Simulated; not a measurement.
Zr2Ni: enthalpy against pressure

Zr2Ni, I4/mcm, a = 6.421 Å, c = 5.147 Å. The structure is a COD entry; whether it is the stable form wasn't checked. The program: PBEsol, PAW, 420 eV, Γ-centred 10×10×10 mesh on 6 atoms, Gaussian smearing 0.10 eV; no spin polarisation. Cell and atoms are relaxed at each pressure, and no other structure is tried, so the rows at high pressure may lie past a change of phase. y is the enthalpy over the state at zero pressure; there V0 = 17.687 Å³/atom. The pressures are the targets, met within 0.05 GPa.

| P (GPa) | y (eV/atom) |
| --- | --- |
| -1.0 | -0.1108 |
| 0.0 | 0.0000 |
| 1.0 | 0.1100 |
| 4.0 | 0.4350 |
| 12.0 | 1.2708 |
| 25.0 | 2.5509 |
| 50.0 | ? |
| 90.0 | 8.0892 |

Problem. Fit y = c1 P + c2 P² + c3 P³ to the other rows, say what c1 and c2 mean, and predict the missing value.

Solution. Least squares on the rows shown. y = 0.10999 P − 0.00035499 P² + 1.4613×10⁻⁶ P³. Since dH/dP = V, c1 is V0: 0.10999 eV/GPa × 160.2 = 17.620 Å³ against 17.687; c2 = −V0/(2B0) gives B0 = 155 GPa, where a Birch–Murnaghan fit to the volumes of the same runs (not shown) gives 129 GPa: a cubic over this range folds the higher terms into c2. Above P = −c2/(3 c3) = 81 GPa the cubic's slope, the volume, would rise with pressure, so the form fails there. At P = 50.0 the fit asked for gives 4.7947 eV/atom. The run gave 4.8174 eV/atom, so the fit is 0.0227 eV/atom too low, 0.28 % of the span of the series, against an rms of 0.0004 eV/atom on the fitted rows. With a term in P⁴ added, a fit to the same known rows predicts 4.8298 eV/atom, a smaller miss on the other side.

Cost: 8 of the runs behind this (inputs of 6 atoms) took 2.4 to 6.9 min of wall time each (median 2.8 min), on one thread of Arm Neoverse N1 or Arm Neoverse V1. For example: PBEsol cell relaxation, 6.9 min. Launch command: `dft run input.yaml --threads 1 --pin off --max-ram 2560MiB --backend cpu --events-out ev --progress --plain --runs-dir out`. The hosts were shared, so the times are rough. The program was a development build.
